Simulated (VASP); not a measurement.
# AgO (F-43m) in VASP: single point with PBE

Aim: the single point of AgO with PBE.

Everything below comes from runs of VASP 6.6.1. Logs are shortened: lines on timing, memory, paths and dates and some standing lists are left out, and cuts for length are marked.

## Step 1: Starting point

It takes space group F-43m (No. 216, cubic). The conventional cell has a = 4.810 Å, b = 4.810 Å, c = 4.810 Å, α = 90.00°, β = 90.00°, γ = 90.00°. Ag (site symmetry -43m) is surrounded by 4 O at 2.08 Å. O (site symmetry -43m) is surrounded by 4 Ag at 2.08 Å.

## Step 2: Single point, PBE

INCAR

```
SYSTEM = AgO
ALGO = Normal ; EDIFF = 1E-7
ENCUT = 520 ; GGA = PE
ISIF = 2 ; ISMEAR = -1
LASPH = .True. ; LCHARG = .False.
LREAL = .False. ; LWAVE = .False.
NBANDS = 16 ; NELM = 100
PREC = Accurate ; SIGMA = 0.1
```

KPOINTS

```
k-points
0
Gamma
  12 12 12
  0 0 0
```

POSCAR

```
AgO
1.0
    0.0000000000      2.4047610000      2.4047610000
    2.4047610000      0.0000000000      2.4047610000
    2.4047610000      2.4047610000      0.0000000000
Ag O
1 1
Direct
    0.0000000000      0.0000000000      0.0000000000
    0.2500000000      0.2500000000      0.2500000000
```

Potentials or basis: VASP PAW PBE potentials, release 64 (Ag, O).

Started as:

```sh
$ cat potpaw_PBE.64/Ag/POTCAR potpaw_PBE.64/O/POTCAR > POTCAR
$ mpirun -np 1 vasp_std > vasp.out
```

OUTCAR:

```text
SYSTEM = AgO
   EDIFF = 1E-7
   ENCUT = 520
   GGA = PE
   ISIF = 2
   ISMEAR = -1
   LASPH = .True.
   LREAL = .False.
   NELM = 100
   PREC = Accurate

 ion  position               nearest neighbor table
   1  0.000  0.000  0.000-   2 2.08   2 2.08   2 2.08   2 2.08
   2  0.250  0.250  0.250-   1 2.08   1 2.08   1 2.08   1 2.08

  LATTYP: Found a face centered cubic cell.
 ALAT       =     4.8095220000

  Lattice vectors:

 A1 = (   0.0000000000,   2.4047610000,   2.4047610000)
 A2 = (   2.4047610000,   0.0000000000,   2.4047610000)
 A3 = (   2.4047610000,   2.4047610000,   0.0000000000)

Analysis of symmetry for initial positions (statically):
=====================================================================
 Subroutine PRICEL returns:
 Original cell was already a primitive cell.

 Routine SETGRP: Setting up the symmetry group for a
 face centered cubic supercell.

 Subroutine GETGRP returns: Found 24 space group operations
 (whereof 24 operations were pure point group operations)
 out of a pool of 48 trial point group operations.

The static configuration has the point symmetry T_d .

Analysis of symmetry for dynamics (positions and initial velocities):
=====================================================================
 Subroutine PRICEL returns:
 Original cell was already a primitive cell.

 Routine SETGRP: Setting up the symmetry group for a
 face centered cubic supercell.

 Subroutine GETGRP returns: Found 24 space group operations
 (whereof 24 operations were pure point group operations)
 out of a pool of 48 trial point group operations.

The dynamic configuration has the point symmetry T_d .

 Subroutine INISYM returns: Found 24 space group operations
 (whereof 24 operations are pure point group operations),
 and found     1 'primitive' translations

----------------------------------------------------------------------------------------

                                     Primitive cell

  volume of cell :      27.8129

  direct lattice vectors                    reciprocal lattice vectors
     0.000000000  2.404761000  2.404761000    -0.207920870  0.207920870  0.207920870
     2.404761000  0.000000000  2.404761000     0.207920870 -0.207920870  0.207920870
     2.404761000  2.404761000  0.000000000     0.207920870  0.207920870 -0.207920870

  length of vectors
     3.400845620  3.400845620  3.400845620     0.360129511  0.360129511  0.360129511

  position of ions in fractional coordinates (direct lattice)
     0.000000000  0.000000000  0.000000000
     0.250000000  0.250000000  0.250000000

  ion indices of the primitive-cell ions
   primitive index   ion index
                 1           1
                 2           2

----------------------------------------------------------------------------------------

 KPOINTS: k-points

Automatic generation of k-mesh.
 Grid dimensions read from file:
 generate k-points for:   12   12   12

 Generating k-lattice:

  Cartesian coordinates                     Fractional coordinates (reciprocal lattice)
    -0.017326739  0.017326739  0.017326739     0.083333333  0.000000000  0.000000000
     0.017326739 -0.017326739  0.017326739     0.000000000  0.083333333  0.000000000
     0.017326739  0.017326739 -0.017326739     0.000000000  0.000000000  0.083333333

  Length of vectors
     0.030010793  0.030010793  0.030010793

  Shift w.r.t. Gamma in fractional coordinates (k-lattice)
     0.000000000  0.000000000  0.000000000

 Subroutine IBZKPT returns following result:
 ===========================================

 Found     72 irreducible k-points:

 Following reciprocal coordinates:
            Coordinates               Weight
  0.000000  0.000000  0.000000      1.000000
  0.083333  0.000000  0.000000      8.000000
  0.166667  0.000000  0.000000      8.000000
  0.250000  0.000000  0.000000      8.000000
  0.333333  0.000000  0.000000      8.000000
  0.416667  0.000000  0.000000      8.000000
[... 16 lines left out ...]
  0.500000  0.166667  0.000000     24.000000
 -0.416667  0.166667  0.000000     24.000000
 [... further k-points ...]
   k-points           NKPTS =     72   k-points in BZ     NKDIM =     72   number of bands    NBANDS=     16
   number of dos      NEDOS =    301   number of ions     NIONS =      2
   total plane-waves  NPLWV =  21952
   dimension x,y,z NGX =    28 NGY =   28 NGZ =   28
   dimension x,y,z NGXF=    56 NGYF=   56 NGZF=   56
   ions per type =               1   1
   NGX,Y,Z   is equivalent  to a cutoff of  13.69, 13.69, 13.69 a.u.
   NGXF,Y,Z  is equivalent  to a cutoff of  27.37, 27.37, 27.37 a.u.
 SYSTEM =  AgO
   PREC   = accura    normal or accurate (medium, high low for compatibility)
   ISTART =      0    job   : 0-new  1-cont  2-samecut
   ICHARG =      2    charge: 1-file 2-atom 10-const
   ISPIN  =      1    spin polarized calculation?
   LNONCOLLINEAR =      F non collinear calculations
   LSORBIT =      F    spin-orbit coupling
   LASPH  =      T    aspherical Exc in radial PAW
   ENCUT  =  520.0 eV  38.22 Ry    6.18 a.u.   6.32  6.32  6.32*2*pi/ulx,y,z
   NELM   =    100;   NELMIN=  2; NELMDL= -5     # of ELM steps
   EDIFF  = 0.1E-06   stopping-criterion for ELM
   LREAL  =      F    real-space projection
   EDIFFG = 0.1E-05   stopping-criterion for IOM
   NSW    =      0    number of steps for IOM
   IBRION =     -1    ionic relax: 0-MD 1-quasi-New 2-CG
   NFREE  =      0    steps in history (QN), initial steepest desc. (CG)
   ISIF   =      2    stress and relaxation
   ISYM   =      2    0-nonsym 1-usesym 2-fastsym
   POTIM  = 0.5000    time-step for ionic-motion
   TEBEG  =    0.0;   TEEND  =   0.0 temperature during run
   PSTRESS=    0.0 pullay stress
   NELECT =      17.0000    total number of electrons
   NUPDOWN=      -1.0000    fix difference up-down
   EMIN   =  10.00;   EMAX   =-10.00  energy-range for DOS
   EFERMI =   0.00;   METHOD = LEGACY
   ISMEAR =    -1;   SIGMA  =   0.10  broadening in eV -4-tet -1-fermi 0-gaus
   EFERMI_NEDOS =   21; number of points for ismear=-14 and -15
   IALGO  =     38    algorithm
   IMIX   =      4    mixing-type and parameters
     AMIX     =   0.40;   BMIX     =  1.00
     AMIX_MAG =   1.60;   BMIX_MAG =  1.00
  volume/ion in A,a.u.               =      13.91        93.85
  Fermi-wavevector in a.u.,A,eV,Ry     =   1.389342  2.625476 26.262941  1.930272
  Thomas-Fermi vector in A             =   2.513382
   LORBIT       =      0    0 simple, 1 ext, 2 COOP (PROOUT), +10 PAW based schemes
   GGA     = PE    functional components
   LHFCALC =     F    Hartree Fock is set to
   AEXX    =    0.0000 exact exchange contribution
   IVDW    =     0    specifies the selected vdW correction
   LEPSILON=     F    determine dielectric tensor
   LRPA    =     F    only Hartree local field effects (RPA)
 non-spin polarized calculation
  energy-cutoff  :      520.00
  volume of cell :       27.81
 maximum number of plane-waves:       760
 NGX is ok and might be reduce to    28
   NGX = 13   NGY = 13   NGZ = 13

 number of electron      16.9999997 magnetization

 Free energy of the ion-electron system (eV)
  ---------------------------------------------------
  ext. energy  EPLUGINS =         0.00000000
  ---------------------------------------------------
  free energy    TOTEN  =        -7.10849159 eV

  energy without entropy =       -7.04174597  energy(sigma->0) =       -7.07511878

 E-fermi :   5.0523     XC(G=0): -11.0321

 val. band max:        5.0339905215   @ k =  -0.4167   0.0833   0.0000
 cond. band min:       5.0543272625   @ k =   0.1667   0.1667   0.0000
 fundamental gap:      0.0203367409
 Fermi energy:         5.0523213193

 k-point     1 :       0.0000    0.0000    0.0000
  band No.  band energies     occupation
      1     -13.4407      2.00000
      2      -1.0453      2.00000
      3      -1.0453      2.00000
      4      -1.0453      2.00000
      5       1.7359      2.00000
      6       1.7359      2.00000
[... 8 lines left out ...]
     15      24.8440      0.00000
     16      24.8440      0.00000

 k-point     2 :       0.0833    0.0000    0.0000
  band No.  band energies     occupation
      1     -13.4159      2.00000
      2      -1.0652      2.00000
      3      -1.0111      2.00000
      4      -1.0111      2.00000
      5       1.7256      2.00000
      6       1.7256      2.00000
[... 8 lines left out ...]
     15      24.5766      0.00000
     16      24.5766      0.00000

 k-point     3 :       0.1667    0.0000    0.0000
  band No.  band energies     occupation
      1     -13.3483      2.00000
      2      -1.0815      2.00000
      3      -0.9205      2.00000
      4      -0.9205      2.00000
      5       1.7101      2.00000
      6       1.7101      2.00000
[... 8 lines left out ...]
     15      24.1794      0.00000
     16      24.1794      0.00000

 k-point     4 :       0.2500    0.0000    0.0000
  band No.  band energies     occupation
      1     -13.2571      2.00000
      2      -1.0081      2.00000
      3      -0.8059      2.00000
      4      -0.8059      2.00000
      5       1.7250      2.00000
      6       1.7250      2.00000
[... 8 lines left out ...]
     15      24.1580      0.00000
     16      24.1580      0.00000
[... 324 lines left out ...]
 k-point    22 :       0.4167    0.1667    0.0000
  band No.  band energies     occupation
      1     -13.0967      2.00000
      2      -0.9288      2.00000
      3      -0.4475      2.00000
      4      -0.3719      2.00000
      5       1.6678      2.00000
      6       1.9640      2.00000
[... 8 lines left out ...]
     15      25.5620      0.00000
     16      26.6763      0.00000

 k-point    23 :       0.5000    0.1667    0.0000
  band No.  band energies     occupation
      1     -13.0527      2.00000
      2      -0.7666      2.00000
      3      -0.4201      2.00000
      4      -0.1432      2.00000
      5       1.8393      2.00000
      6       1.9511      2.00000
[... 8 lines left out ...]
     15      25.7391      0.00000
     16      26.8031      0.00000

 k-point    24 :      -0.4167    0.1667    0.0000
  band No.  band energies     occupation
      1     -13.0471      2.00000
      2      -0.6912      2.00000
      3      -0.4475      2.00000
      4      -0.0989      2.00000
      5       1.8228      2.00000
      6       1.8456      2.00000
[... 8 lines left out ...]
     15      26.0269      0.00000
     16      26.1408      0.00000

 [... further k-points ...]
[... 5 lines left out ...]
  --------------------------------------------------------------------------------------
  -------------------------------------------------------------------------------------
  Total        3.2430539      3.2430539      3.2430539      0.0000000      0.0000000      0.0000000
  in kB      186.8181162    186.8181162    186.8181162      0.0000000      0.0000000      0.0000000
  external PRESSURE =     186.8181162 kB  Pullay stress =       0.0000000 kB

 VOLUME and BASIS-vectors are now :
 -----------------------------------------------------------------------------
  energy-cutoff  :      520.00
  volume of cell :       27.81
      direct lattice vectors                 reciprocal lattice vectors
     0.000000000  2.404761000  2.404761000    -0.207920870  0.207920870  0.207920870
     2.404761000  0.000000000  2.404761000     0.207920870 -0.207920870  0.207920870
     2.404761000  2.404761000  0.000000000     0.207920870  0.207920870 -0.207920870

 POSITION                                       TOTAL-FORCE (eV/Angst)
 -----------------------------------------------------------------------------------
      0.00000      0.00000      0.00000        -0.000000     -0.000000     -0.000000
      1.20238      1.20238      1.20238         0.000000      0.000000      0.000000
 -----------------------------------------------------------------------------------
    total drift:                                0.000000      0.000000      0.000000

  FREE ENERGIE OF THE ION-ELECTRON SYSTEM (eV)
  ---------------------------------------------------
  free  energy   TOTEN  =        -7.1084915867 eV

  energy  without entropy=       -7.0417459686  energy(sigma->0) =       -7.07511878
```

Wall time 77 s (1 thread of AMD EPYC 7R43 (Zen 3), shared host); peak memory 0.14 GiB.

What came out:

| Quantity | Value |
| --- | --- |
| Free energy | -7.1085 eV |
| Pressure | 18.7 GPa |
| Band gap on the k mesh | none (metal or under the smearing width) |

Caveat: so large a pressure means that the cell lies far from this level's equilibrium, or that cutoff or potentials fall short; an odd number of electrons without spin polarisation forces a metal; a magnetic or distorted state may lie lower.
